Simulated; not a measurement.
What is wrong with this input? (TiAl$_{3}$)

The input below was meant for crystalline TiAl$_{3}$, with r2SCAN, plane waves and PAW.

```yaml
crystal:
  lattice:
    - [2.839677, 0.0, 0.0]
    - [0.0, 4.681264, 0.0]
    - [0.0, 0.0, 4.900742]
  atoms:
    - { symbol: Ti, position: [0.0, 0.5, 0.165916] }
    - { symbol: Al, position: [0.5, 0.5, 0.667271] }
    - { symbol: Al, position: [0.5, 0.0, 0.330912] }
    - { symbol: Al, position: [0.0, 0.0, 0.8359] }
basis:
  ecutwfc: 500
kpoints:
  mp_grid: { grid: [14, 10, 10] }
hamiltonian:
  xc: r2scan
scf:
  occupations: { method: gaussian, width: 0.1 }
  max_iter: 12
  convergence: { dr2_threshold: "1e-19 eV" }
output:
  forces: true
  stress: true
  eigenvalues: true
```

Command:

```bash
dft run input.yaml --threads 1 --pin off --max-ram 2560MiB --backend cpu --events-out ev --progress --plain --runs-dir out
```

The program printed (HF is the Harris–Foulkes energy, dr2 the density residual in eV):

```text
Pseudopotential: Ti, paw, valence charge 12, recommended cutoff 500 eV (meta_gga)
Pseudopotential: Al, paw, valence charge 3, recommended cutoff 500 eV (meta_gga)
Crystal: 4 atoms, lattice volume = 65.147 Å³
Basis set: ecut = 500 eV, 1651 PW (Γ), exchange–correlation on 96×144×144 points (64 copies of the dense FFT grid, shifted against one another)
Bands: 15, of which v1, the nominal top of the filled ones, is band 11 counted from 1 (10 counted from 0)
Symmetry: 4 space group operations
Space group: Pmm2 (ITA 25), of the structure as read, at distance tolerance 4.0e-5 Å
k-points: 288 of 1400 (time reversal used)
PAW frozen core: Ti, regenerated for the run's functional (the file was generated under x = pbe(κ = 0.804, μ = 0.2195), c = pbe(β = 0.0667))
PAW frozen core: Al, regenerated for the run's functional (the file was generated under x = pbe(κ = 0.804, μ = 0.2195), c = pbe(β = 0.0667))
Initial density: superposition of atomic densities, corrected by the library's trained network
SCF iter   1: HF=-4126.608883 eV  Δρ=1.09e-2  dr2=1.12e-1  dr2_τ=2.39e-2
SCF iter   2: HF=-4126.646897 eV  Δρ=5.09e-3  dr2=2.82e-2  dr2_τ=2.90e-3
SCF iter   3: HF=-4126.644688 eV  Δρ=2.48e-3  dr2=5.22e-3  dr2_τ=8.72e-5
SCF iter   4: HF=-4126.644049 eV  Δρ=2.92e-4  dr2=6.96e-5  dr2_τ=5.62e-6
   ...
SCF iter  10: HF=-4126.644040 eV  Δρ=3.76e-8  dr2=7.98e-13  dr2_τ=1.23e-13
SCF iter  11: HF=-4126.644040 eV  Δρ=1.25e-8  dr2=1.24e-13  dr2_τ=4.35e-15
SCF iter  12: HF=-4126.644040 eV  Δρ=2.22e-9  dr2=2.50e-15  dr2_τ=1.96e-16
Error: did not converge after 12 iterations: dr2 = 2.50e-15 (threshold 1.00e-19), under the density mixer `msr1`, which `scf.mixing.algorithm: auto` chose by the deck's other keys (type `scf.mixing.algorithm: msr1` to keep it); raise `scf.max_iter`, which need not help a stalled SCF …
```

Problem. Why did this happen?

Solution. The fault is an SCF threshold too tight for the iterations allowed. The residual can't fall so far within the iterations allowed. The cure is the default threshold.

Fix:

```diff
 scf:
-  max_iter: 12
-  convergence: { dr2_threshold: "1e-19 eV" }
```

With the mended input the run converges and gives a pressure of -2.17 GPa, a largest force of 0.040 eV/Å.

The mended run took 2 min on 1 thread of Intel(R) Xeon(R) Processor @ 2.50GHz (Skylake/Cascade Lake), on a shared host, peak memory 0.76 GiB.

This form isn't the usual stable structure of the compound.